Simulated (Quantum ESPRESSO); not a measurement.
HoAs: single point with PBEsol+U

The system is HoAs.

```xyz
2
Lattice="0.0000 2.8845 2.8845 2.8845 0.0000 2.8845 2.8845 2.8845 0.0000" Properties=species:S:1:pos:R:3 pbc="T T T"
Ho    2.8845    2.8845    2.8845
As    0.0000    0.0000    0.0000
```

```
Program             : Quantum ESPRESSO 7.5
Task                : single point
Functional          : PBEsol
Potentials or basis : SSSP 1.3 efficiency PBE
Cutoff              : 748 eV
Density cutoff      : 5987 eV
k mesh              : 8 × 8 × 8
Occupations         : fermi-dirac, width 0.05 eV
Spin                : collinear spin, ferromagnetic start
Starting moments    : [4.0, 0.0] μB
Hubbard terms       : Ho f U = 6 eV
Hubbard projectors  : atomic
Mixing beta         : 0.3
Most SCF iterations : 120
SCF threshold       : 4e-10 Ry
```

```yaml
Pressure: -1.7 GPa
Band_gap_on_the_k_mesh: none (metal or under the smearing width)
Net_moment: 4.02 μB per cell
Absolute_moment: 4.08 μB per cell
Site_moments: Ho +4.02; As -0.02 μB
Valence_electrons_inside_the_program's_atomic_spheres: Ho 18.46; As 3.85
```

Levels at points of the mesh, in eV from the Fermi level:
Spin up:
```
             k point  band 11  band 12  band 13  band 14  band 15  band 16  band 17  band 18  band 19  band 20
  (0.00, 0.00, 0.00)    -7.66    -7.66     0.71     0.71     0.71     1.18     1.18     1.18     2.21     2.21
 (0.00, 0.00, -0.50)    -7.60    -7.46    -4.70    -2.10    -2.10     3.73     3.73     3.80     3.96     7.46
(0.00, -0.50, -0.50)    -7.62    -7.60    -2.87    -0.72    -0.64    -0.64     3.37     3.50     4.52     4.52
```
Spin down:
```
             k point  band 8  band 9  band 10  band 11  band 12  band 13  band 14  band 15
  (0.00, 0.00, 0.00)   -5.34    0.35     0.79     0.79     0.79     1.19     1.19     1.19
 (0.00, 0.00, -0.50)   -5.17   -4.59    -2.03    -2.03     0.40     1.11     1.11     1.20
(0.00, -0.50, -0.50)   -5.24   -2.75    -0.65    -0.65    -0.47     0.43     1.12     1.26
```

Eigenvalues of the final occupation matrices:
```csv
site,spin,trace,eigenvalues
Ho 1 4f,1,7.00,1.00 1.00 1.00 1.00 1.00 1.00 1.00
Ho 1 4f,2,3.02,0.00 0.01 0.01 0.01 1.00 1.00 1.00
```

Run time: 3.1 min on 1 thread of Arm Neoverse V2 (shared host), peak memory 0.58 GiB.

Caveat: the potentials were made for another functional, which shifts forces and pressure; the magnetic or orbital state may not be the lowest; spin-orbit coupling is left out, which moves the levels of the heavy elements. The state reached can hang on the start; a lower one may exist.
